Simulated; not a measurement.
## Li2SnH10O8: field gradients at two levels of theory

Cell: a Materials Project structure (computed, not necessarily an observed phase).

```cif
data_Li2SnH10O8
_symmetry_space_group_name_H-M 'P2_1/c'
_symmetry_Int_Tables_number 14
_cell_length_a 6.0163
_cell_length_b 10.2200
_cell_length_c 5.9449
_cell_angle_alpha 90.000
_cell_angle_beta 117.968
_cell_angle_gamma 90.000
loop_
_atom_site_label
_atom_site_type_symbol
_atom_site_symmetry_multiplicity
_atom_site_Wyckoff_symbol
_atom_site_fract_x
_atom_site_fract_y
_atom_site_fract_z
Li Li 4 e 0.8281 0.9348 0.6563
Sn Sn 2 b 0.5000 0.0000 0.0000
H7 H 4 e 0.4315 0.8761 0.6071
H11 H 4 e 0.3461 0.2118 0.7093
H15 H 4 e 0.1955 0.8009 0.8686
H19 H 4 e 0.8558 0.1249 0.8509
H23 H 4 e 0.0233 0.1318 0.6946
O27 O 4 e 0.5871 0.8825 0.7695
O31 O 4 e 0.2854 0.1207 0.6915
O35 O 4 e 0.1736 0.8934 0.8992
O39 O 4 e 0.8486 0.1299 0.6784
```

One atom of each set is listed.

First run. Computed with an electronic-structure code: DFT, PBE, plane waves and PAW, scalar-relativistic, 420 eV cutoff, Γ-centred 5×3×5 k-points, Fermi–Dirac smearing 0.02 eV.

| site | V_zz (10²¹ V/m²) | η |
| --- | --- | --- |
| Li | 0.13 | 0.14 |
| Sn | 3.42 | 0.97 |
| H7 | 3.48 | 0.07 |
| H11 | 3.31 | 0.05 |
| H15 | 3.48 | 0.05 |
| H19 | 2.53 | 0.07 |
| H23 | 2.46 | 0.08 |
| O27 | -9.22 | 0.99 |
| O31 | 9.58 | 0.73 |
| O35 | 9.41 | 0.78 |
| O39 | 9.68 | 0.98 |

Second run. The same atoms and settings, except that the functional is r2SCAN and the cutoff is 500 eV.

Problem. Given the first result, estimate the second.

Solution. 

```csv
site,V_zz,η,change of V_zz
Li,0.13,0.11,0.00
Sn,-3.27,0.92,–
H7,3.39,0.07,-0.09
H11,3.23,0.05,-0.08
H15,3.39,0.05,-0.09
H19,2.43,0.07,-0.10
H23,2.36,0.08,-0.10
O27,9.57,0.95,–
O31,9.88,0.70,+0.30
O35,9.73,0.75,+0.32
O39,10.03,0.99,+0.35
```

The largest change of V_zz along a kept axis is on O39, from 9.68 to 10.03. In per cent, |V_zz| changes by -4 to -3 on H, +3 to +4 on O (all sites that start above 0.5, bar those whose gradient vanishes or changes sign or whose main axis turns by over 40°). On O27, Sn the largest principal value lies along another axis in the second run, so the two V_zz can't be compared directly. Isomer shifts (Sn against SnO₂, from the density at the nucleus and a line fitted to measured compounds for each functional; the lines scatter by about 0.1 mm/s, so smaller changes between functionals mean little): Sn 0.01 → 0.02 mm/s.

Without spin–orbit coupling (the program notes it for Sn) the gradients can shift by some per cent, and by up to a factor of two, as the program warns. The lattice is static: at room temperature water may turn and average the couplings of its hydrogen.
For the first run: At this cell the PBE pressure is 5 GPa, so with PBE the cell would grow if it were relaxed. The entry's cell may itself be off. The largest force is 0.4 eV/Å, so the atoms aren't at the calculated equilibrium and relaxing them would move these values. With these PAW files V_zz is typically within 2 to 3 % of all-electron values, but misses above 10 % occur on Li.
For the second run: With these PAW files V_zz is typically within 2 to 3 % of all-electron values, but misses above 10 % occur on Li, Sn.

Run times: of two timed runs behind this (inputs of 42 atoms), the shorter took 56 s of wall time and the longer 1.9 min, on one thread of Intel Xeon 6975P-C (Granite Rapids). Launch command: `dft run input.yaml --threads 1 --pin off --max-ram 2560MiB --backend cpu --events-out ev --progress --plain --runs-dir out`. The hosts were shared, so the times are rough. The program was a development build.
